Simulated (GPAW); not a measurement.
Crystal: ZrS2.

```
Zr S
1.0
     3.69138    0.00000    0.00000
    -1.84569    3.19683    0.00000
     0.00000    0.00000    6.04108
Zr S
1 2
Cartesian
  0.0000 0.0000 0.0000
  0.0000 2.1312 1.4372
  1.8457 1.0656 4.6038
```

The cell is a database's computed one.

```yaml
Program: GPAW 26.7.0
Task: relaxation of cell and atoms
Functional: RPBE
Dispersion: D4
Potentials_or_basis: the program's PAW data sets (release 1.2.1) made for this functional
Cutoff: 600 eV
Basis: pw
k_mesh: 8 × 8 × 5
Occupations: fermi-dirac, width 0.05 eV
Spin: no spin polarisation
```

At the start: pressure -1.9 GPa; volume 23.76 Å³/atom.

Task: How do energy, volume and symmetry change on relaxing?

Result: Over 12 steps the energy falls by 13.2 meV/atom and the volume is 21.65 Å³/atom (-8.9 %); space group P-3m1 (No. 164, to 0.05 Å).

The path:
| step | energy change (eV) | largest force (eV/Å) | pressure (GPa) | volume (Å³) |
| --- | --- | --- | --- | --- |
| 1 | 0.0000 | 0.0466 | -1.86 | 71.29 |
| 2 | -0.0031 | 0.0819 | -1.55 | 71.01 |
| 3 | -0.0129 | 0.2653 | 0.24 | 69.26 |
| 4 | -0.0149 | 0.2532 | 0.36 | 68.97 |
| 5 | -0.0219 | 0.0739 | 0.22 | 67.72 |
| 6 | -0.0230 | 0.0161 | -0.07 | 67.68 |
| 7 | -0.0248 | 0.0608 | -0.53 | 67.61 |
| 8 | -0.0276 | 0.1321 | -0.95 | 67.31 |
| 9 | -0.0327 | 0.2094 | -1.33 | 66.35 |
| 10 | -0.0365 | 0.1881 | -1.07 | 65.39 |
| 11 | -0.0391 | 0.0714 | -0.42 | 65.00 |
| 12 | -0.0396 | 0.0006 | -0.02 | 64.96 |

Final structure:
```xyz
3
Lattice="3.6338 0.0000 0.0000 -1.8169 3.1469 0.0000 0.0000 0.0000 5.6810" Properties=species:S:1:pos:R:3 pbc="T T T"
Zr    0.0000    0.0000    0.0000
S     0.0000    2.0980    1.4602
S     1.8169    1.0490    4.2208
```

Caveat: the real-space grid changes only in steps as the cell moves.

Cost: the RPBE+D4 cell relaxation behind this (3 atoms in its input) took 18 min (wall time) on one thread of Arm Neoverse V1. The host was shared with other jobs, which can slow a run.
